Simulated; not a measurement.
LiGaSi2O6: Field gradients at the nuclei

The cell is an entry of the Crystallography Open Database (COD; perhaps a calculated or model structure), its atoms then relaxed with PBE in this cell.

Space group C2/c (No. 15); a = 9.6010, b = 8.8390, c = 5.1030 Å, β = 110.70°.

| site | Wyckoff | site symmetry | x | y | z |
| --- | --- | --- | --- | --- | --- |
| Li | 4e | 2 | 0.5000 | 0.7439 | 0.7500 |
| Ga | 4e | 2 | 0.5000 | 0.3923 | 0.7500 |
| Si | 8f | 1 | 0.3013 | 0.0910 | 0.7544 |
| O9 | 8f | 1 | 0.1171 | 0.0823 | 0.6416 |
| O13 | 8f | 1 | 0.3710 | 0.2559 | 0.8529 |
| O17 | 8f | 1 | 0.3602 | 0.0286 | 0.5128 |

One atom of each set is listed; the run and its k-mesh use a cell of 20 atoms with edges of 6.53, 6.53, 5.10 Å.

Level of theory: DFT, PBE, plane waves and PAW, scalar-relativistic, 420 eV cutoff, Γ-centred 4×4×5 k-points, Fermi–Dirac smearing 0.02 eV.

Conventions: |V_zz| ≥ |V_yy| ≥ |V_xx|, η = (V_xx − V_yy)/V_zz, C_Q = eQV_zz/h.

⁷Li: I = 3/2, Q = -40.10 mb; Ga-69: I = 3/2, Q = 171.0 mb; O-17: I = 5/2, Q = -25.58 mb. Quadrupole moments are those of Pyykkö's year-2017 table.

Q: What field gradients does the calculation give at each kind of site?

A: 

| site | atoms | first shell | V_xx, V_yy, V_zz (10²¹ V/m²) | η | C_Q (MHz) |
| --- | --- | --- | --- | --- | --- |
| Li | 2 | 4 O at 1.97–2.01 Å; also 4 O at 2.91–2.99 Å | 0.090, 0.15, -0.24 | 0.25 | 0.233 |
| Ga | 2 | 6 O at 1.93–2.20 Å | 1.44, 3.87, -5.30 | 0.46 | -21.9 |
| Si | 4 | 4 O at 1.61–1.66 Å | 0.76, 1.47, -2.22 | 0.32 | – |
| O9 | 4 | 1 Si at 1.66 Å, 1 Ga at 1.93 Å, 1 Li at 2.01 Å; also 1 Ga at 2.20 Å | 0.98, 5.42, -6.40 | 0.69 | 3.96 |
| O13 | 4 | 1 Si at 1.61 Å, 1 Ga at 1.93 Å, 1 Li at 1.97 Å | -2.78, -5.18, 7.96 | 0.30 | -4.93 |
| O17 | 4 | 2 Si at 1.62–1.63 Å, angle 136°; also 2 Li at 2.91–2.99 Å, 1 Ga at 3.31 Å | -2.70, -5.48, 8.18 | 0.34 | -5.06 |

At O17 V_zz runs parallel to the line that joins its two neighbours (within 3°).

Si has no stable isotope with a ground-state quadrupole moment in the table, so no C_Q is given.

At this cell the PBE pressure is 6 GPa (principal stresses up to 11 GPa in size), so with PBE the cell would grow if it were relaxed. With these PAW files V_zz is typically within 2 to 3 % of all-electron values, but misses above 10 % occur on Li. The database positions were far from equilibrium, so the relaxed structure may not be the compound's real one.

The run behind this (20 atoms in its input) took 4.1 min of wall time on one thread of Intel Xeon Platinum 8488C (Sapphire Rapids). Launch command: `dft run input.yaml --threads 1 --pin off --max-ram 3072MiB --backend cpu --events-out ev --progress --plain --runs-dir out`. The host was shared, and the program was a development build.
